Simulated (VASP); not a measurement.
Write the native input for VASP 6.6.1 that does the following.

```yaml
Task: single point
Functional: PBE
Potentials_or_basis: VASP PAW PBE potentials, release 64 (Ni, O)
Cutoff: 520 eV
k_mesh: 10 × 10 × 3
Occupations: fermi-dirac, width 0.05 eV
Spin: collinear spin, ferromagnetic start
Starting_moments: "[1.0, 1.0, 0.0, 0.0, 0.0, 0.0] μB"
Further_INCAR_settings: ALGO = Normal; EDIFF = 1e-07; NBANDS = 35
```

The structure of NiO2 lies in POSCAR:

```
NiO2
1.0
    2.9121517351      0.0000000000      0.0000000000
   -1.4560758676      2.5219973823      0.0000000000
    0.0000000000      0.0000000000     10.5552700000
Ni O
2 4
Direct
    0.0000000000      0.0000000000      0.5000000000
    0.0000000000      0.0000000000      0.0000000000
    0.3333333333      0.6666666667      0.5890790000
    0.3333333333      0.6666666667      0.9109210000
    0.6666666667      0.3333333333      0.4109210000
    0.6666666667      0.3333333333      0.0890790000
```

The cell comes from a database or a generator and needn't be the stable form of this composition.

These files were run (other wordings do the same):

INCAR

```
SYSTEM = NiO2
PREC = Accurate ; ENCUT = 520
EDIFF = 1E-7 ; ISMEAR = -1
SIGMA = 0.05 ; LREAL = .FALSE.
LASPH = .TRUE. ; NELM = 150
ALGO = Normal ; ISIF = 2
LWAVE = .FALSE. ; LCHARG = .FALSE.
ISPIN = 2 ; MAGMOM = 1 1 0 0 0 0
LORBIT = 11 ; LMAXMIX = 4
GGA = PE ; NBANDS = 35
```

KPOINTS

```
Automatic mesh
0
G
  10 10 3
  0 0 0
```

Potentials or basis: VASP PAW PBE potentials, release 64 (Ni, O).

The run is started by

```console
$ cat potpaw_PBE.64/Ni/POTCAR potpaw_PBE.64/O/POTCAR > POTCAR
$ mpirun -np 1 vasp_std > vasp.out
```

It gave:

```yaml
Pressure: -9.2 GPa
Largest_force: 0.544 eV/Å
Band_gap_on_the_k_mesh: 0.95 eV, indirect (least direct gap 1.24 eV)
Net_moment: 0.00 μB per cell
Valence_electrons_inside_the_program's_atomic_spheres: Ni 9.27; O 4.87
```

Caveat: an odd mesh through Γ misses points on the zone boundary, where band edges often lie.

Run time: 2.9 min on 1 thread of Intel(R) Xeon(R) Platinum 8375C CPU @ 2.90GHz (Ice Lake), with other jobs on the host, peak memory 0.29 GiB.
